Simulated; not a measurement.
**Li3Zn: what symmetry allows forces and stress to be**

```xyz
8
Lattice="5.8852 0.0000 0.0000 -2.9426 4.7968 0.0475 0.0000 0.0444 4.4920" Properties=species:S:1:pos:R:3 pbc="T T T"
Li    1.5171    0.8589    3.4024
Li    4.3681    0.8589    3.4024
Li    2.9426    3.1903    3.3695
Li    1.3940    3.9959    1.1391
Li   -1.3940    3.9959    1.1391
Li    0.0000    1.6469    1.1555
Zn    2.9426    1.6146    1.1519
Zn    0.0000    3.2033    3.3982
```

These are results of an electronic-structure code, DFT PBE, scalar-relativistic, plane waves, PAW, not measurements.

Cutoff 420 eV; k points 6×6×8 on the computed 8-atom cell (Γ-centred); Gaussian smearing, width 0.10 eV; no spin polarisation.

This distorted cell has space group Cm, with 2 operations.

Without a calculation: in which directions can each atom feel a force?

A force must be left unchanged by every operation that keeps its atom in place, so it lies in the space that those operations leave fixed. Atoms that the group maps onto each other feel forces of one size.
| atom | site symmetry | operations at the site | equivalent to atom | allowed force (Cartesian) |
| --- | --- | --- | --- | --- |
| Li1 | 1 | 1 | 1 | any direction |
| Li2 | 1 | 1 | 1 | any direction |
| Li3 | m | 2 | 3 | in the plane normal to (1.00, 0.00, 0.00) |
| Li4 | 1 | 1 | 4 | any direction |
| Li5 | 1 | 1 | 4 | any direction |
| Li6 | m | 2 | 6 | in the plane normal to (1.00, 0.00, 0.00) |
| Zn7 | m | 2 | 7 | in the plane normal to (1.00, 0.00, 0.00) |
| Zn8 | m | 2 | 8 | in the plane normal to (1.00, 0.00, 0.00) |

That leaves 14 independent force components of 24, tied by 2 conditions that the forces sum to zero, so 12 remain. A relaxation in this cell that keeps the symmetry moves the atoms in these directions alone.

And the stress tensor?

It must be invariant under the point group, which leaves 4 independent components: xz, xy vanish.

Do the computed values obey this?

Yes. Forces (eV/Å):
```
Li1  0.005  0.034 -0.053
Li2 -0.005  0.034 -0.053
Li3  0.000  0.083  0.042
Li4  0.095 -0.078  0.047
Li5 -0.095 -0.078  0.047
Li6  0.000 -0.081  0.011
Zn7  0.000 -0.006 -0.023
Zn8  0.000  0.093 -0.019
```

Stress (GPa, compression positive, xx yy zz yz xz xy): 0.13 1.56 2.81 -0.14 0.00 0.00. The program imposes the same operations on density, forces and stress, so this confirms the analysis and is no independent test of the calculation.

Cost: 1 run of about 0.66 core-minutes, on Arm Neoverse V1 (shared hosts).